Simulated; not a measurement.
Runs of the program on ZrSe2. Symmetry: P-3m1, No. 164, trigonal system. Conventional cell: a = 3.798 Å, b = 3.798 Å, c = 6.192 Å, α = 90.00°, β = 90.00°, γ = 120.00°. Zr (site symmetry -3m) has 6 Se at 2.68 Å as nearest neighbours. Around Se (site symmetry 3m) lie 3 Zr at 2.68 Å.

```tsv
task	level	U	cell	cutoff (eV)	hubbard projectors	double counting	points for each segment of the path	gap on the mesh (eV)	pressure (GPa)	relaxed volume (Å³/atom)
relaxation of cell and atoms	LDA+U	Zr d U = 3 eV	relaxed	420	ortho-atomic (the default)	fll (the default)	-	-	0.0	24.61
band structure	r2SCAN+U	Zr d U = 6.2 eV	as given	500	ortho-atomic (the default)	fll (the default)	14	2.11	(a)	-
relaxation of cell and atoms	BLYP+D4	-	relaxed	420	-	-	-	0.29	0.0	25.56
relaxation of cell and atoms	RPBE	-	relaxed	420	-	-	-	(b)	0.0	34.49
```

Alike in all rows: potentials or basis built-in PAW; no spin polarisation; k mesh 8 × 8 × 5; smearing fermi-dirac 0.05 eV.

Estimate the missing entries.

(a) 7.2; (b) 0.60.

Caveats: the PAW data sets come from PBE, with cores solved anew for the run's functional, which leaves a small shift of forces and pressure; the plane-wave basis is chosen anew once the cell has moved, so the energies of steps on either side of that aren't comparable (some runs); odd divisions of the mesh miss points on the zone boundary, where band edges often lie, so the gap on the mesh can be too wide (some runs); the volume moved by over 15 % (some runs); this functional lacks dispersion, which binds the layers, so the pressure and a relaxed spacing across them are unreliable, and here the layers came unbound (some runs); the volume moved by +34 % from the deposited cell, more than functionals usually miss (some runs).

A k mesh can miss the band edges, and the runs leave out spin-orbit coupling on Se, Zr.

Runs at the PBE level aren't shown here.

Wall-clock times with 3 atoms in the input: BLYP+D4 cell relaxation, 11 s; r2SCAN+U band structure, 11 s; LDA+U cell relaxation, 17 s; RPBE cell relaxation, 35 s. They ran on 2 threads of Intel Xeon at 2.6 GHz (Ice Lake). Launch command: `dft run input.yaml --threads 2 --pin off --max-ram 5120MiB --backend cpu --events-out ev --progress --plain --runs-dir out`. This isn't a like-for-like benchmark. The hosts were shared, so the times are rough. The program was a development build.
